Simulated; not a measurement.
## Defect calculation, host ZnS

Level of theory: DFT PBE, scalar-relativistic, plane waves, PAW. Settings: 420 eV cutoff, 2×2×2 k-mesh, Gaussian smearing of 0.01 eV, collinear spin in charge 0 alone.

Host crystal, relaxed:

```xyz
8
Lattice="3.8462 0.0000 0.0000 -1.9231 3.3309 0.0000 0.0000 0.0000 12.5887" Properties=species:S:1:pos:R:3 pbc="T T T"
Zn    1.9231    1.1103    9.4420
Zn    0.0000    2.2206    3.1477
Zn    0.0000    0.0000    6.2954
Zn    0.0000    0.0000    0.0011
S     1.9231    1.1103   11.8033
S     0.0000    2.2206    5.5090
S     0.0000    0.0000    8.6517
S     0.0000    0.0000    2.3574
```

Supercell of 32 atoms, rows in host cell vectors: -2 0 0; 0 -2 0; 0 0 1. Atoms relax at the host's cell from a start displaced at random by 0.06 Å near the defect, so other minima may exist. The cell is small, so energies carry finite-size errors of tenths of an eV. The host's Kohn–Sham gap is 2.05 eV. Atoms are taken from and returned to the elements' standard states. Charged cells are corrected for image charges with the computed static dielectric tensor (mean 9.3) and aligned with the host's potential at far atoms (alignment terms reach 0.19 eV). No band-filling term is added, and the Fermi level counts from the host's valence band top.

Starting moments were lost in some runs.

The defect is an interstitial at (0.312, 0.625, 0.846) of the host cell.

```tsv
charge	E_f at the valence band top (eV)	over the neutral state (eV)	moment (μB)	largest move (Å)	atoms near the site
+1	-0.94	-2.51	0.00	0.21	3 S at 2.59 Å, 3 Zn at 2.65 Å, 3 S at 2.90 Å
0	1.57	0.00	0.00	0.21	3 S at 2.60 Å, 3 Zn at 2.65 Å, 3 S at 2.89 Å
```

Among the charges computed the stable one is +1 at the valence band top and stays so across the gap. In charge 0 the extra carrier would gain by moving to a band edge of the host, so it isn't bound in the gap. In charge 0 the cell has partly filled bands: a level of the defect may be part filled, the carrier may sit in the host's bands, or levels may cross between the k points, so transitions that involve it are doubtful. Other sites of the defect weren't tried.

Which element is it? Judge by the nearest distance in charge 0 and covalent radii.
A. Na
B. Hg
C. Fe
D. C
E. Y

A. The nearest neighbour is S at 2.60 Å, and the summed covalent radii with S are 1.81 Å for C, 2.37 Å for Fe, 2.37 Å for Hg, 2.71 Å for Na, 2.95 Å for Y, so Na fits best. Bonds can miss such sums by a tenth of an ångström or more.

Timing: 6 of the runs behind this needed 2.2 s to 2.7 min of wall time each (median 19 s), on 1 to 10 threads of AMD EPYC 7R43 (Zen 3) or Intel Xeon Platinum 8259CL (Skylake/Cascade Lake), where recorded. For example: PBE single point (32 atoms), 13 s on 4 threads; PBE relaxation (2 runs, 33 atoms), 62 s to 2.7 min each on 4 threads. Launch command of the longest: `dft run input.yaml --threads 4 --pin off --max-ram 10240MiB --backend cpu --events-out ev --progress --plain --runs-dir out`. The times give a sense of scale, and aren't a controlled comparison. Some machines were shared, so the times are rough. The program was a development build.
